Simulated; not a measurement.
Debugging a calculation of NbAs2

The input below was meant for crystalline NbAs2, with PBE, plane waves and PAW.

```yaml
crystal:
  lattice:
    - [4.6785, -1.69115, 0.0]
    - [4.6785, 1.69115, 0.0]
    - [-3.83223, 0.0, 6.78449]
  atoms:
    - { symbol: Nb, position: [0.8444, 0.8444, 0.3044] }
    - { symbol: Nb, position: [0.1556, 0.1556, 0.6956] }
    - { symbol: As, position: [0.0729, 0.2069, 0.0257] }
    - { symbol: As, position: [0.7931, 0.9271, 0.9743] }
    - { symbol: As, position: [0.6068, 0.5828, 0.3928] }
    - { symbol: As, position: [0.4172, 0.3932, 0.6072] }
basis:
  ecutwfc: 420
kpoints:
  mp_grid: { grid: [12, 12, 6] }
hamiltonian:
  xc: pbe96
scf:
  occupations: { method: gaussian, width: 0.1 }
output:
  forces: true
  stress: true
  eigenvalues: true
```

Command:

```bash
dft run input.yaml --threads 1 --pin off --max-ram 2560MiB --backend cpu --events-out ev --progress --plain --runs-dir out
```

Output, shortened:

```text
Error: YAML parse error: error: line 18 column 7: hamiltonian.xc: unknown variant `pbe96`, expected one of `lda`, `lda-pw`, `pw92`, `pbe`, `pbesol`, `rpbe`, `revpbe`, `blyp`, `pbe0`, `revpbe0`, `b3lyp`, `b3lyp5`, `hse06`, `wpbeh`, `hiss`, `lc_wpbe`, `cam_b3lyp`, `hf`, `r2scan`, `r2scanh`, `r2scan0`, `r2scan50`
  --> <input>:18:7
   |
16 |   mp_grid: { grid: [12, 12, 6] }
17 | hamiltonian:
18 |   xc: pbe96
   |       ^ hamiltonian.xc: unknown variant `pbe96`, expected one of `lda`, `lda-pw`, `pw92`, `pbe`, `pbesol`, `rpbe`, `revpbe`, `blyp`, `pbe0`, `revpbe0`, `b3lyp`, `b3lyp5`, `hse06`, `wpbeh`, `hiss`, `lc_wpbe`, `cam_b3lyp`, `hf`, `r2scan`, `r2scanh`, `r2scan0`, `r2scan50`
19 | scf:
20 |   occupations: { method: gaussian, width: 0.1 }
   |
```

Problem. Which fault does the input hold?
A. A Hubbard U on a species that isn't in the cell
B. A total moment locked at a wrong value
C. Fixed occupations on a metal
D. A smearing that washes the moments out
E. A functional's name that the program doesn't know

Solution. E. The name isn't in the program's list. The cure is a listed name.

The change to the input:

```diff
 hamiltonian:
-  xc: pbe96
+  xc: pbe
```

The mended run converges, with a pressure of 4.78 GPa, a largest force of 1.049 eV/Å, no gap.

The mended run took 4.7 min on 1 thread of Intel(R) Xeon(R) Processor @ 2.50GHz (Skylake/Cascade Lake), with other jobs on the host, peak memory 1.1 GiB.